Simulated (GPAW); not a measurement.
Crystal: TaS2.

```
Ta S
1.0
     3.33852    0.00000    0.00000
    -1.66926    2.89124    0.00000
     0.00000    0.00000   12.55107
Ta S
2 4
Direct
  0.00000 0.00000 0.75000
  0.00000 0.00000 0.25000
  0.33333 0.66667 0.37347
  0.66667 0.33333 0.87347
  0.66667 0.33333 0.62653
  0.33333 0.66667 0.12653
```

The cell is a database's computed one.

```yaml
Program: GPAW 26.7.0
Task: relaxation of cell and atoms
Functional: OLYP
Dispersion: D3
Potentials_or_basis: PAW data sets generated in the run's folder for this functional
Cutoff: 600 eV
Basis: pw
k_mesh: 6 × 6 × 2
Occupations: fermi-dirac, width 0.05 eV
Spin: no spin polarisation
```

At the start: pressure -3.7 GPa; volume 20.19 Å³/atom.

Question: Where does the relaxation end?

Answer: Over 33 steps the energy falls by 34.1 meV/atom and the volume is 17.67 Å³/atom (-12.5 %); space group P6_3/mmc (No. 194, to 0.05 Å).

Step by step:
```
step  energy change (eV)  largest force (eV/Å)  pressure (GPa)  volume (Å³)
   1              0.0000                0.0788           -3.68       121.15
   2             -0.0070                0.0940           -3.48       120.87
   3             -0.0199                0.1200           -3.10       120.33
   4             -0.0364                0.1471           -2.60       119.55
   5             -0.0543                0.1632           -2.03       118.60
   6             -0.0714                0.1571           -1.48       117.52
   7             -0.0858                0.1250           -1.01       116.37
   8             -0.0965                0.0730           -0.63       115.19
   9             -0.1046                0.0184           -0.26       113.93
  10             -0.1118                0.0099            0.13       112.64
  11             -0.1214                0.0004            0.55       111.40
  12             -0.1364                0.0353            0.84       110.30
  13             -0.1571                0.0573            0.77       109.42
  14             -0.1793                0.0336            0.18       108.80
  15             -0.1942                0.0107           -0.69       108.27
  16             -0.1982                0.0462           -0.81       107.28
  17             -0.1988                0.0422           -0.78       107.22
  18             -0.1999                0.0348           -0.72       107.11
  19             -0.2012                0.0256           -0.63       106.95
  20             -0.2025                0.0164           -0.49       106.75
  21             -0.2036                0.0091           -0.33       106.51
  22             -0.2043                0.0048           -0.12       106.25
  23             -0.2045                0.0040            0.09       105.98
  24             -0.2045                0.0034            0.08       105.98
  25             -0.2045                0.0042            0.08       105.98
  26             -0.2046                0.0033            0.07       105.98
  27             -0.2046                0.0029            0.06       105.99
  28             -0.2046                0.0025            0.05       106.00
  29             -0.2046                0.0020            0.04       106.00
  30             -0.2046                0.0017            0.02       106.01
  31             -0.2046                0.0013            0.01       106.02
  32             -0.2046                0.0014           -0.01       106.03
  33             -0.2046                0.0019           -0.02       106.03
```

Final structure:
```xyz
6
Lattice="3.2740 0.0000 0.0000 -1.6370 2.8353 0.0000 0.0000 0.0000 11.4227" Properties=species:S:1:pos:R:3 pbc="T T T"
Ta    0.0000    0.0000    8.5670
Ta    0.0000    0.0000    2.8557
S     0.0000    1.8902    4.4140
S     1.6370    0.9451   10.1253
S     1.6370    0.9451    7.0087
S     0.0000    1.8902    1.2974
```

Caveat: the k mesh is coarse (spacing up to 0.36 Å⁻¹), so the values aren't converged; the real-space grid changes only in steps as the cell moves.

The OLYP+D3 cell relaxation behind this (6 atoms in its input) took 18 min on one thread of Arm Neoverse V1. The host was shared, so the time is rough.
